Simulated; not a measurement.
# MoW: a listed cell, distorted in several ways

A set of self-consistent runs on MoW under random distortions, further strains and shifts, to map its energy surface near the listed cell.

Computed with an electronic-structure code (DFT PBEsol, scalar-relativistic, plane waves, PAW, unless a step's input says otherwise).

### Step 1. Starting point

It takes space group Cmmm (No. 65, orthorhombic). Conventional cell: a = 3.159 Å, b = 4.469 Å, c = 4.487 Å, α = 90.00°, β = 90.00°, γ = 90.00°. Around Mo (site symmetry mmm) lie 4 Mo at 2.74 Å and 4 W at 2.74 Å. W (site symmetry mmm) is surrounded by 4 W at 2.74 Å and 4 Mo at 2.74 Å.

Structure file:

```
Mo W
1.0
     1.57928   -2.23430    0.00000
     1.57928    2.23430    0.00000
     0.00000    0.00000    4.48659
Mo W
1 1
Direct
  0.00000 0.00000 0.00000
  0.50000 0.50000 0.50000
```

The structure comes from the Materials Project (structure only).

### Step 2. Random moves and strain, cell strained

The change: strain xx, yy, zz, yz, xz, xy = -3.3, -3.9, -3.5, -0.5, -0.4, -0.1 %; atoms moved by 0.03 Å root mean square, at most 0.03 Å.

input.yaml

```yaml
crystal:
  lattice:
    - [1.5293275321, -2.1494039331, 0.0054544936]
    - [1.5237417836, 2.1454557263, -0.0168885003]
    - [-0.0162414704, -0.0224329702, 4.3276340132]
  atoms:
    - { symbol: Mo, position: [-0.0025939151, 0.0079507774, 0.0036843093] }
    - { symbol: W, position: [0.5025939151, 0.4920492226, 0.4963156907] }
basis:
  ecutwfc: 420
kpoints:
  mp_grid: { grid: [14, 14, 8] }
hamiltonian:
  xc: pbesol
scf:
  occupations: { method: gaussian, width: 0.1 }
output:
  forces: true
  stress: true
  eigenvalues: true
```

The run is started by

```sh
$ dft run input.yaml --threads 1 --pin off --max-ram 1331MiB --backend cpu --events-out ev --progress --plain --runs-dir out
```

Output, shortened:

```text
Warning: RAYON_NUM_THREADS=1 ignored (pool sized by the plan → 1); use --threads N
[...]
Pseudopotentials: kind: paw
Pseudopotential: Mo, paw, valence charge 14, recommended cutoff 420 eV (normal), Mo.paw
Pseudopotential: W, paw, valence charge 14, recommended cutoff 420 eV (normal), W.paw
Functional definition: PBEsol
[...]
Crystal: 2 atoms, lattice volume = 28.372 Å³
Basis set: ecut = 420 eV, 563 PW (Γ), exchange–correlation on 36×36×60 points (8 copies of the dense FFT grid, shifted against one another)
Bands: 18, of which v1, the nominal top of the filled ones, is band 14 counted from 1 (13 counted from 0)
Symmetry: 1 space group operations
Space group: P1 (ITA 1), of the structure as read, at distance tolerance 3.0e-5 Å
k-points: 788 of 1568 (time reversal used)
[...]
SCF iter   1: F=—  HF=-15153.761664 eV  |F-HF|=—  |Δ(HF+E_count)|=         —  Δρ=6.63e-3  dr2=1.66e-2  ethr=1.77e-3  ⟨swp⟩=5.0  Hψ=61915  notcnv=0
[...]
SCF iter   7: F=-15153.759509 eV  HF=-15153.759509 eV  |F-HF|=3.28e-8  |Δ(HF+E_count)|=   2.42e-7  Δρ=9.38e-6  dr2=4.11e-8  ethr=3.57e-10  ⟨swp⟩=3.3  Hψ=57447  notcnv=0
[...]
SCF converged after 7 iterations
Free energy (F): -15153.759509 eV
[...]
E sigma→0 (E₀):  -15153.756315 eV
Entropy (-TS):   -0.006388 eV (-3.194 meV/atom)
Fermi energy:    24.507551 eV
[...]
--- Forces (eV/Å), atoms counted from 1 ---
  atom   1  Mo    -0.10937846    -0.38474121    -0.69550124
  atom   2  W      0.10937749     0.38474075     0.69554595
[...]
--- Stress (GPa, compression-positive) ---
       32.605301       0.370277       1.345660
        0.370277      34.175442       2.371967
        1.345660       2.371967      32.393917
  P = ⅓ Tr σ = 33.0582 GPa (330.582 kbar)
--- Band table (eV; the first three rows and the last of 788) ---
  k-point 0: bands = ["-49.4372", "-36.6119", "-14.0872", "-13.2306", "-12.9123", "-10.5242", "-10.0868", "-9.8382", "15.3270", "18.1245", "20.3629", "22.7723", "22.9201", "23.0523", "25.9978", "26.2902", "26.3964", "27.0127"]
[...]
```

It took 2 min on 1 thread of an x86-64 CPU, shared host; peak memory 0.7 GiB.

### Step 3. A distortion of lower symmetry

The change: strain xx, yy, zz, yz, xz, xy = -1.3, +10.0, +3.3, +1.1, +0.0, +0.0 %.

input.yaml

```yaml
crystal:
  lattice:
    - [1.5586730608, -2.457639957, -0.0236388875]
    - [1.5586730608, 2.457639957, 0.0236388875]
    - [0.0, 0.0474681649, 4.6344721796]
  atoms:
    - { symbol: Mo, position: [0.0, 0.0, 0.0] }
    - { symbol: W, position: [0.5, 0.5, 0.5] }
basis:
  ecutwfc: 420
kpoints:
  mp_grid: { grid: [16, 16, 10] }
hamiltonian:
  xc: pbesol
scf:
  occupations: { method: gaussian, width: 0.1 }
output:
  forces: true
  stress: true
  eigenvalues: true
```

The run is started by

```sh
$ dft run input.yaml --threads 1 --pin off --max-ram 1331MiB --backend cpu --events-out ev --progress --plain --runs-dir out
```

Output, shortened:

```text
Warning: RAYON_NUM_THREADS=1 ignored (pool sized by the plan → 1); use --threads N
[...]
Pseudopotentials: kind: paw
Pseudopotential: Mo, paw, valence charge 14, recommended cutoff 420 eV (normal), Mo.paw
Pseudopotential: W, paw, valence charge 14, recommended cutoff 420 eV (normal), W.paw
Functional definition: PBEsol
[...]
Crystal: 2 atoms, lattice volume = 35.503 Å³
Basis set: ecut = 420 eV, 683 PW (Γ), exchange–correlation on 40×40×64 points (8 copies of the dense FFT grid, shifted against one another)
Bands: 18, of which v1, the nominal top of the filled ones, is band 14 counted from 1 (13 counted from 0)
Symmetry: 4 space group operations
Space group: C2/m (ITA 12), of the structure as read, at distance tolerance 3.3e-5 Å
k-points: 690 of 2560
[...]
SCF iter   1: F=—  HF=-15153.431470 eV  |F-HF|=—  |Δ(HF+E_count)|=         —  Δρ=9.79e-3  dr2=9.63e-2  ethr=1.77e-3  ⟨swp⟩=5.0  Hψ=53965  notcnv=0
[...]
SCF converged after 6 iterations
Free energy (F): -15153.421867 eV
[...]
E sigma→0 (E₀):  -15153.418615 eV
Entropy (-TS):   -0.006505 eV (-3.253 meV/atom)
Fermi energy:    18.836952 eV
[...]
--- Forces (eV/Å), atoms counted from 1 ---
  atom   1  Mo     0.00000000     0.00000000     0.00000000
  atom   2  W      0.00000000     0.00000000     0.00000000
[...]
--- Stress (GPa, compression-positive) ---
      -16.885211       0.000000       0.000000
        0.000000     -39.704247      -1.848126
        0.000000      -1.848127     -31.134741
  P = ⅓ Tr σ = -29.2414 GPa (-292.414 kbar)
--- Band table (eV; the first three rows and the last of 690) ---
  k-point 0: bands = ["-55.3391", "-42.2601", "-19.6368", "-19.2471", "-19.1717", "-16.2646", "-15.9898", "-15.9494", "10.8033", "13.9160", "16.7056", "17.1444", "17.6607", "18.5315", "19.4274", "19.7380", "20.0329", "20.2651"]
[...]
```

Run time: 1.7 min. Hardware: 1 thread of an x86-64 CPU, shared host; peak memory 0.64 GiB.

### Step 4. A distortion of lower symmetry

The change: strain xx, yy, zz, yz, xz, xy = +2.2, +4.1, +3.3, +0.0, +0.0, +0.0 %.

Changes to input.yaml since step 3:

```diff
@@ -2,5 +2,5 @@
   lattice:
-    - [1.5586730608, -2.457639957, -0.0236388875]
-    - [1.5586730608, 2.457639957, 0.0236388875]
-    - [0.0, 0.0474681649, 4.6344721796]
+    - [1.6134899633, -2.3251236602, 0.0010948067]
+    - [1.6134899633, 2.3251236602, -0.0010948067]
+    - [0.0, -0.0021984311, 4.6331710673]
   atoms:
```

The run is started by

```sh
$ dft run input.yaml --threads 1 --pin off --max-ram 1331MiB --backend cpu --events-out ev --progress --plain --runs-dir out
```

Output, shortened:

```text
Warning: RAYON_NUM_THREADS=1 ignored (pool sized by the plan → 1); use --threads N
[...]
Pseudopotentials: kind: paw
Pseudopotential: Mo, paw, valence charge 14, recommended cutoff 420 eV (normal), Mo.paw
Pseudopotential: W, paw, valence charge 14, recommended cutoff 420 eV (normal), W.paw
Functional definition: PBEsol
[...]
Crystal: 2 atoms, lattice volume = 34.763 Å³
Basis set: ecut = 420 eV, 669 PW (Γ), exchange–correlation on 40×40×64 points (8 copies of the dense FFT grid, shifted against one another)
Bands: 18, of which v1, the nominal top of the filled ones, is band 14 counted from 1 (13 counted from 0)
Symmetry: 4 space group operations
Space group: C2/m (ITA 12), of the structure as read, at distance tolerance 3.3e-5 Å
k-points: 690 of 2560
[...]
SCF iter   1: F=—  HF=-15153.700284 eV  |F-HF|=—  |Δ(HF+E_count)|=         —  Δρ=8.25e-3  dr2=6.38e-2  ethr=1.77e-3  ⟨swp⟩=5.0  Hψ=53723  notcnv=0
[...]
SCF iter   6: F=-15153.694095 eV  HF=-15153.694095 eV  |F-HF|=4.15e-8  |Δ(HF+E_count)|=   1.86e-7  Δρ=1.62e-5  dr2=6.05e-8  ethr=3.57e-10  ⟨swp⟩=3.3  Hψ=51171  notcnv=0
[...]
SCF converged after 6 iterations
Free energy (F): -15153.694095 eV
[...]
E sigma→0 (E₀):  -15153.691396 eV
Entropy (-TS):   -0.005399 eV (-2.699 meV/atom)
Fermi energy:    19.311128 eV
[...]
--- Forces (eV/Å), atoms counted from 1 ---
  atom   1  Mo     0.00000000     0.00000000     0.00000000
  atom   2  W      0.00000000     0.00000000     0.00000000
[...]
--- Stress (GPa, compression-positive) ---
      -24.007079       0.000000       0.000000
        0.000000     -28.593608       0.120079
        0.000000       0.120079     -28.158337
  P = ⅓ Tr σ = -26.9197 GPa (-269.197 kbar)
--- Band table (eV; the first three rows and the last of 690) ---
  k-point 0: bands = ["-54.8267", "-41.8080", "-19.1264", "-18.7359", "-18.5643", "-15.8143", "-15.5257", "-15.3959", "11.1712", "14.2509", "16.4330", "18.0686", "18.2231", "18.2876", "20.1346", "20.6143", "20.9477", "21.1514"]
[...]
```

Wall time 80 s (1 thread of an x86-64 CPU, shared host); peak memory 0.63 GiB.

### Step 5. All points side by side

```
step                                    case  energy (meV/atom)  pressure (GPa)  largest force (eV/Å)  gap on the mesh (eV)
   2  random moves and strain, cell strained               +0.0            33.1                  0.80                  0.00
   3          a distortion of lower symmetry            +168.9*           -29.2                  0.00                  0.00
   4          a distortion of lower symmetry             +32.5*           -26.9                  0.00                  0.00
```

Energies are counted from step 2, with the smearing taken to zero; a star marks another k mesh, which can shift energies by itself, so starred rows don't rank against the others. A gap of 0.00 means none on the mesh at this level.

What this shows: Among the distorted cells of the listed formula and level the largest force, 0.80 eV/Å, comes in step 2, shared by 2 atoms. The distorted cells of the listed formula and level show no gap on the mesh. The runs treat W without spin-orbit coupling.
